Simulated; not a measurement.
# GaSb: frozen-core PAW against all-electron methods

```
Ga Sb
1.0
     0.00000    3.05900    3.05900
     3.05900    0.00000    3.05900
     3.05900    3.05900    0.00000
Ga Sb
1 1
Direct
  0.00000 0.00000 0.00000
  0.75000 0.75000 0.75000
```

Atom numbers follow the list: Ga1, Sb2.

Conventional cell: a = 6.118 Å, b = 6.118 Å, c = 6.118 Å, α = 90.00°, β = 90.00°, γ = 90.00°. Ga (atom 1) has 4 Sb at 2.65 Å as nearest neighbours. Sb (atom 2) has 4 Ga at 2.65 Å as nearest neighbours.

The cell is COD entry 9008847, as deposited and not checked against the literature; nothing was relaxed. It differs from other determinations.

Spin–orbit coupling is left out, though it moves levels of the heavy atoms by tenths of an eV or more.

All numbers are computed: DFT, PBE, PAW with the program's default frozen-core files, scalar-relativistic; DFT, PBE, all-electron PAW with datasets made for the crystal, scalar-relativistic; DFT, PBE, all-electron LAPW, scalar-relativistic.

For PAW: a Γ-centred 12×12×12 k mesh, Fermi–Dirac smearing of 0.08 eV, cutoff 420 eV, no spin polarisation. The crystal-made all-electron datasets (AE datasets) take a cutoff of 260 eV at this cell. LAPW targets a basis error of 1 meV/atom. The runs share mesh, smearing and spin set-up. Plane-wave (PAW) pressures include the program's estimate of the Pulay term.

Stress and pressure are positive in compression.

Levels count from the top of the valence band.

| quantity | PAW | AE datasets | LAPW |
| --- | --- | --- | --- |
| pressure (GPa) | 2.33 | 2.34 | 2.34 |
| band gap (eV) | 0.034 | 0.040 | 0.039 |
| highest filled level at X (eV) | -2.568 | -2.568 | -2.568 |
| lowest empty level at X (eV) | 0.916 | 0.917 | 0.917 |
| highest filled level at Γ (eV) | 0.000 | 0.000 | 0.000 |
| lowest empty level at Γ (eV) | 0.034 | 0.040 | 0.039 |

PAW's pressure differs from the LAPW value by about 0.01 GPa or less.

Cost: 3 timed runs behind this (inputs of 2 atoms) took 23 to 41 s of wall time each, on one thread of Arm Neoverse V2. Launch command: `dft run input.yaml --threads 1 --pin off --max-ram 2048MiB --backend cpu --events-out ev --progress --plain --runs-dir out`. The hosts were shared, and the program was a development build.
